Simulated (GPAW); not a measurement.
Crystal: TlBr.

```
CELL_PARAMETERS angstrom
0.00000 3.34204 3.34204
3.34204 0.00000 3.34204
3.34204 3.34204 0.00000
ATOMIC_POSITIONS crystal
Tl 0.00000 0.00000 0.00000
Br 0.50000 0.50000 0.50000
```

The cell comes from a database or a generator and needn't be the stable form of this composition.

```yaml
Program: GPAW 26.7.0
Task: single point
Functional: PBE
Potentials_or_basis: GPAW PAW data sets (gpaw-data 1.2.1)
Cutoff: 600 eV
Basis: pw
k_mesh: 7 × 7 × 7
Occupations: fermi-dirac, width 0.05 eV
Spin: no spin polarisation
```

On this cell: pressure 0.7 GPa; largest force zero by symmetry; band gap on the k mesh 2.40 eV, direct.

The same run follows on a disturbed copy (atoms moved at random, drawn with an rms of 0.05 Å):

```
Tl Br
1.0
     0.00000    3.34204    3.34204
     3.34204    0.00000    3.34204
     3.34204    3.34204    0.00000
Tl Br
1 1
Direct
  0.00251 0.00106 0.99407
  0.48750 0.50666 0.49546
```

**Question.** What does the disturbed cell give?

**Answer.** The energy moves by +0.5 meV/atom; pressure 0.7 GPa; largest force 0.036 eV/Å; band gap on the k mesh 2.40 eV, direct.

Forces in eV/Å, atoms in the order of the input:
```
Tl   0.014 -0.027 -0.019
Br  -0.014  0.027  0.019
```

Caveats: spin-orbit coupling is left out, which as a rule narrows the gap of such compounds by several tenths of an eV; an odd mesh through Γ misses points on the zone boundary, where band edges often lie.

Run times: of two timed runs behind this (PBE single point; inputs of 2 atoms), the shorter took 19 s of wall time and the longer 2.4 min, on one thread of Arm Neoverse V1. The hosts were shared with other jobs.
